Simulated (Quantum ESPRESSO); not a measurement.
Crystal: AlRh.

```
CELL_PARAMETERS angstrom
2.97732 0.00000 0.00000
0.00000 2.97732 0.00000
0.00000 0.00000 2.97732
ATOMIC_POSITIONS crystal
Rh 0.50000 0.50000 0.50000
Al 0.00000 0.00000 0.00000
```

The cell comes from a database or a generator and needn't be the stable form of this composition.

| Quantity | Value |
| --- | --- |
| Program | Quantum ESPRESSO 7.5 |
| Task | single point |
| Functional | PBE |
| Potentials or basis | SSSP 1.3 efficiency PBE |
| Cutoff | 816 eV |
| Density cutoff | 5987 eV |
| k mesh | 9 × 9 × 9 |
| Occupations | fermi-dirac, width 0.05 eV |
| Spin | no spin polarisation |

On this cell: pressure 4.3 GPa; largest force zero by symmetry; band gap on the k mesh none (metal or under the smearing width).

The same run follows on a disturbed copy (atoms moved at random, drawn with an rms of 0.05 Å):

```
Rh Al
1.0
     2.97732    0.00000    0.00000
     0.00000    2.97732    0.00000
     0.00000    0.00000    2.97732
Rh Al
1 1
Cartesian
  1.5615 1.5565 1.5215
  -0.0215 0.0190 0.0046
```

Task: What does the disturbed cell give?

Result: The energy (extrapolated to zero smearing) moves by +19.9 meV/atom; pressure 5.2 GPa; largest force 0.731 eV/Å; band gap on the k mesh none (metal or under the smearing width).

Forces in eV/Å, atoms in the order of the input:
```
Rh  -0.624 -0.330 -0.191
Al   0.624  0.330  0.191
```

Stress tensor (GPa, compression positive):
```
4.93 0.73 0.42
0.73 5.23 0.22
0.42 0.22 5.31
```

Cost: of two timed runs behind this (PBE single point; inputs of 2 atoms), the shorter took 14 s of wall time and the longer 80 s, on one thread of Arm Neoverse V2. Launch command of the longer: `OMP_NUM_THREADS=1 pw.x -in pw.in > pw.out`. The hosts were shared with other jobs.
